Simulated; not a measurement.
TlI across functionals

```yaml
crystal:
  lattice:
    - [4.19800, 0.00000, 0.00000]
    - [0.00000, 4.19800, 0.00000]
    - [0.00000, 0.00000, 4.19800]
  atoms:
    - { symbol: Tl, position: [0.00000, 0.00000, 0.00000] }
    - { symbol: I, position: [0.50000, 0.50000, 0.50000] }
```

Atom numbers follow the list: Tl1, I2.

The cell is COD entry 9008795, as deposited and not checked against the literature; nothing was relaxed.

Spin–orbit coupling is left out, though it moves levels of the heavy atoms by tenths of an eV or more.

One fixed cell is solved with several functionals by frozen-core PAW, scalar-relativistically. A positive pressure means that the functional wants a larger cell.

The PAW files were made with PBE; their cores are remade for each functional.

Sampling and basis: a Γ-centred 6×6×6 k mesh, Fermi–Dirac smearing of 0.03 eV, cutoff 420 eV, no spin polarisation.

Cutoffs: PBE 420 eV, LDA 420 eV, PBEsol 420 eV, r²SCAN 500 eV.

| setting | P (GPa) | gap over the k mesh and a high-symmetry path (eV) | lowest level at Γ above −25 eV, from the valence-band top or, without a gap, the Fermi level (eV) |
| --- | --- | --- | --- |
| PBE | 1.21 | ? | -11.79 |
| LDA | -2.14 | 1.47 | -11.87 |
| PBEsol | -0.89 | ? | -11.83 |
| r²SCAN | 0.73 | 1.96 | -12.13 |

**Question.** Give the missing entry: row "PBE", column "gap over the k mesh and a high-symmetry path (eV)".

**Answer.** 1.62.

**Question.** What belongs in the row "PBEsol", column "gap over the k mesh and a high-symmetry path (eV)"?

**Answer.** 1.52.

Run times: 4 timed runs behind this (inputs of 2 atoms) took 4.6 to 13 s of wall time each, on one thread of Arm Neoverse V1 or Intel Xeon Platinum 8488C (Sapphire Rapids). Launch command: `dft run input.yaml --threads 1 --pin off --max-ram 2048MiB --backend cpu --events-out ev --progress --plain --runs-dir out`. The hosts were shared, so the times are rough. The program was a development build.
